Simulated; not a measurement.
LuSi2Rh2:

```xyz
5
Lattice="-2.0025 2.0025 4.9150 2.0025 -2.0025 4.9150 2.0025 2.0025 -4.9150" Properties=species:S:1:pos:R:3 pbc="T T T"
Lu    0.0000    0.0000    0.0000
Rh    2.0025    0.0000    2.4575
Rh    0.0000    2.0025    2.4575
Si    0.0000    0.0000    6.2715
Si    0.0000    0.0000    3.5585
```

- Program: an electronic-structure code
- Task: relaxation of cell and atoms
- Functional: BLYP
- Dispersion: D3(BJ)
- Potentials or basis: built-in PAW
- Cutoff: 420 eV (not typed: the program's choice for these potentials)
- k mesh: 9 × 9 × 9
- Occupations: fermi-dirac, width 0.05 eV
- Spin: no spin polarisation

At the start: volume 15.77 Å³/atom.

**Question.** How do energy, volume and symmetry change on relaxing?

**Answer.** It ends after 6 steps and the volume is 15.56 Å³/atom (-1.3 %); space group I4/mmm (No. 139, to 0.05 Å).

The path:
| step | energy change (eV) | largest force (eV/Å) | volume (Å³) |
| --- | --- | --- | --- |
| 1 | 0.0000 | 3.5507 | 78.84 |
| 2 | -0.6841 | 0.0134 | 75.21 |
| 3 | -0.7056 | 0.1628 | 79.77 |
| 4 | -0.7353 | 0.0272 | 77.99 |
| 5 | -0.7359 | 0.0015 | 77.78 |
| 6 | -0.7355 | 0.0017 | 77.78 |

Final structure:
```
CELL_PARAMETERS angstrom
-1.99725 1.99725 4.87480
1.99725 -1.99725 4.87480
1.99725 1.99725 -4.87480
ATOMIC_POSITIONS crystal
Lu 0.00000 0.00000 0.00000
Rh 0.25000 0.75000 0.50000
Rh 0.75000 0.25000 0.50000
Si 0.61863 0.61863 0.00000
Si 0.38137 0.38137 0.00000
```

Caveat: the plane-wave basis is chosen anew once the cell has moved, so the energies of steps on either side of that aren't comparable; the PAW data sets come from PBE, with cores solved anew for the run's functional, which leaves a small shift of forces and pressure.

Timing: the BLYP+D3(BJ) cell relaxation behind this (5 atoms in its input) needed 23 s of wall time on 2 threads of AMD EPYC 9R14 (Zen 4), with a peak memory of 0.62 GiB. Launch command: `dft run input.yaml --threads 2 --pin off --max-ram 5632MiB --backend cpu --events-out ev --progress --plain --runs-dir out`. The host was shared, so the time is rough. The program was a development build.
